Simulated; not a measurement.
**Defect calculation, host HfO2**

Level of theory: DFT PBEsol, scalar-relativistic, plane waves, PAW. (420 eV cutoff, 2×2×2 k-mesh, Gaussian smearing of 0.01 eV, collinear spin in charge 0, +2 alone)

Host crystal, relaxed:

```
Hf O
1.0
     4.83012    0.00000    0.00000
     0.00000    4.83012    0.00000
     0.00000    0.00000    3.20972
Hf O
2 4
Direct
  0.00000 0.00000 0.00000
  0.50000 0.50000 0.50000
  0.19497 0.80503 0.50000
  0.30503 0.30503 0.00000
  0.69497 0.69497 0.00000
  0.80503 0.19497 0.50000
```

Supercell of 24 atoms, rows in host cell vectors: -1 1 0; -1 -1 0; 1 0 2. Atoms relax at the host's cell from a start displaced at random by 0.06 Å near the defect, so other minima may exist. The cell is small, so energies carry finite-size errors of tenths of an eV. The host's Kohn–Sham gap is 3.89 eV. Atoms are taken from and returned to the elements' standard states. Charged cells are corrected for image charges with the computed static dielectric tensor (mean 28.6) and aligned with the host's potential at far atoms (alignment terms reach 0.46 eV; the program doubts the alignment in some charges, where it is up to 0.46 eV). No band-filling term is added, and the Fermi level counts from the host's valence band top.

Spin-orbit coupling is left out, which matters for the bands and energies of heavy elements.

The defect is an interstitial at (0.000, 0.500, 0.250) of the host cell.

```tsv
charge	E_f at the valence band top (eV)	over the neutral state (eV)	moment (μB)	largest move (Å)	atoms near the site
+3	-7.08	-11.25	0.00	0.45	4 O at 1.50 Å, 4 Hf at 2.73 Å
+2	-2.47	-6.64	1.00	0.56	2 O at 1.44 Å, 1 O at 1.45 Å, 1 O at 2.54 Å, 1 Hf at 2.60 Å, 1 Hf at 2.62 Å, 1 Hf at 2.70 Å, 1 O at 2.77 Å
+1	0.37	-3.80	0.00	1.08	1 O at 1.49 Å, 1 O at 1.52 Å, 1 O at 1.55 Å
0	4.17	0.00	1.00	1.06	1 O at 1.44 Å, 1 O at 1.45 Å
```

Among the charges computed the stable one is +3 at the valence band top, changing to +1 at 3.73 eV, changing to 0 at 3.80 eV. Other sites of the defect weren't tried.

Which element is it? Judge by the nearest distance in charge 0 and covalent radii.
A. Ta
B. Re
C. B
D. Ca
E. Y

C. The nearest neighbour is O at 1.44 Å, and the summed covalent radii with O are 1.50 Å for B, 2.42 Å for Ca, 2.17 Å for Re, 2.36 Å for Ta, 2.56 Å for Y, so B fits best. Bonds can miss such sums by a tenth of an ångström or more.

This rutile-type form isn't the usual stable structure of the compound.

Run times: 8 of the runs behind this (inputs of 2 to 25 atoms) took 0.59 s to 9.1 min of wall time each (median 62 s), on 1 to 8 threads of AMD EPYC 9R45 (Zen 5) or Intel Xeon Platinum 8259CL (Skylake/Cascade Lake), where recorded. For example: PBEsol single point (24 atoms), 3.3 s on 4 threads; PBEsol relaxation (4 runs, 25 atoms), 1.8 to 9.1 min each on 4 threads. Launch command of the longest: `dft run input.yaml --threads 4 --pin off --max-ram 10240MiB --backend cpu --events-out ev --progress --plain --runs-dir out`. The times give a sense of scale, and aren't a controlled comparison. Some machines were shared, so the times are rough. The program was a development build.
